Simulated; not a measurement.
The system is Pa.

```xyz
1
Lattice="-1.9625 1.9625 1.6190 1.9625 -1.9625 1.6190 1.9625 1.9625 -1.6190" Properties=species:S:1:pos:R:3 pbc="T T T"
Pa    0.0000    0.0000    0.0000
```

Base run:

- Program: an electronic-structure code
- Functional: LDA
- Potentials or basis: all-electron LAPW, scalar-relativistic
- Cutoff: 206 eV (chosen from the basis error)
- Basis error allowed: 0.001 eV/atom
- k mesh: 11 × 11 × 11
- Occupations: fermi-dirac, width 0.05 eV
- Spin: no spin polarisation

Its results: pressure -8.0 GPa.

**Question.** The run is repeated on the same cell with these changes: functional from LDA to PBEsol. What comes out?

**Answer.** Pressure -6.0 GPa.

PBEsol binds less tightly than LDA, so the same cell stands under more pressure.

Caveats: an open f shell can end in a state above the lowest.

Wall times: PBEsol band structure, 11 s; LDA band structure, 11 s. They ran on 2 threads of AMD EPYC 7R43 (Zen 3). Each time covers all that its run computed. The hosts were shared with other jobs. The program was a development build.
